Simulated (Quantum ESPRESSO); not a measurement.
# SnS2 under changes of volume

One of the cells (24.064 Å³/atom); the others are scaled copies at fixed shape and fractional positions:

```
Sn S
1.0
     3.67585    0.00000    0.00000
    -1.83792    3.18338    0.00000
     0.00000    0.00000   12.33895
Sn S
2 4
Direct
  0.66667 0.33333 0.12501
  0.33333 0.66667 0.62501
  0.00000 0.00000 0.50659
  0.00000 0.00000 0.00659
  0.33333 0.66667 0.24340
  0.66667 0.33333 0.74340
```

Measurements of this composition are mostly on another form, of space group No. 164.

* Program: Quantum ESPRESSO 7.5
* Functional: LDA
* Potentials or basis: GBRV 1.5 LDA
* Cutoff: 925 eV
* Density cutoff: 7401 eV
* k mesh: 8 × 8 × 3
* Occupations: fermi-dirac, width 0.05 eV
* Spin: no spin polarisation

```tsv
volume (Å³/atom)	energy over the lowest point (meV/atom)	pressure (GPa)	gap on the mesh (eV)
22.620	?	?	?
23.102	0.29	0.9	1.29
23.583	0.00	-0.8	1.25
24.064	4.46	-2.3	1.21
24.546	13.12	-3.6	1.17
25.027	25.50	-4.8	1.14
25.508	41.20	-5.8	1.10
```

Problem. What does the run at 22.620 Å³/atom give?

Solution. Energy over the lowest point 5.89 meV/atom; pressure 2.7 GPa; gap on the mesh 1.32 eV.

Worked out: A Birch-Murnaghan fit of order 3 (a polynomial in V^(-2/3)) to the other rows has its minimum at 23.37 Å³/atom with B0 = V·E''(V) = 81 GPa and B' = 4.8 at fixed shape and positions, which overstates the stiffness. It gives 5.91 meV/atom at 22.620 Å³/atom, against the run's 5.89, and -dE/dV = 2.8 GPa, against 2.7. A straight line through the other rows of the gap, of slope -1.9 eV per unit of ln V, extrapolates to 1.33 eV, against the run's 1.32.

Energies are extrapolated to zero smearing.

Caveats: spin-orbit coupling is left out, which moves the levels of the heavy elements; an odd mesh through Γ misses points on the zone boundary, where band edges often lie.

Time and hardware: 7 timed runs behind this (LDA single point; inputs of 6 atoms) took 88 s to 1.9 min of wall time each (median 1.7 min), on 2 MPI ranks of Intel Xeon Platinum 8375C (Ice Lake). Launch command: `OMP_NUM_THREADS=1 mpirun -n 2 pw.x -nk 2 -in pw.in > pw.out`. The hosts were shared with other jobs.
